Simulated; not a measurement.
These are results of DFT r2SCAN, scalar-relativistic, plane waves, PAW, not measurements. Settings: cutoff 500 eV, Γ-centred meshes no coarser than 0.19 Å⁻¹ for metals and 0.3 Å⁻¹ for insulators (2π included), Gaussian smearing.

These are static lattice energies at zero pressure. Larger cells and other orderings weren't all tried, so the list isn't exhaustive. For metals, differences of a few meV/atom aren't resolved. The magnetic state reached may not be the lowest. Magnetic atoms first started from parallel or listed moments, and other orders weren't tried. A dash marks a run without spin. The functional can misorder magnetic and non-magnetic phases.

Q: Which of these relaxed structures of ZnNi is the lowest in energy?
A.

```xyz
4
Lattice="0.0000 2.8579 2.8579 2.8579 0.0000 2.8579 2.8579 2.8579 0.0000" Properties=species:S:1:pos:R:3 pbc="T T T"
Zn    2.8579    2.8579    2.8579
Zn    4.2869    4.2869    4.2869
Ni    0.0000    0.0000    0.0000
Ni    1.4290    1.4290    1.4290
```

B.

```xyz
2
Lattice="2.6927 0.0000 0.0000 0.0000 2.6927 0.0000 0.0000 0.0000 3.1888" Properties=species:S:1:pos:R:3 pbc="T T T"
Zn    1.3464    1.3464    1.5944
Ni    0.0000    0.0000    0.0000
```

C.

```xyz
2
Lattice="2.8500 0.0000 0.0000 0.0000 2.8500 0.0000 0.0000 0.0000 2.8500" Properties=species:S:1:pos:R:3 pbc="T T T"
Zn    1.4250    1.4250    1.4250
Ni    0.0000    0.0000    0.0000
```

A: B. The P4/mmm (No. 123) one; the nearest of the others lies 11 meV/atom higher.

Time and hardware: 6 of the runs behind this (r2SCAN cell relaxation) took 38 s to 3.5 min of wall time each (median 2.8 min), on 1 to 4 threads of Arm Neoverse V1 or Arm Neoverse V2 (where recorded). Launch command of the longest: `dft run input.yaml --threads 1 --pin off --max-ram 2560MiB --backend cpu --events-out ev --progress --plain --runs-dir out`. Some hosts were shared, and the program was a development build.
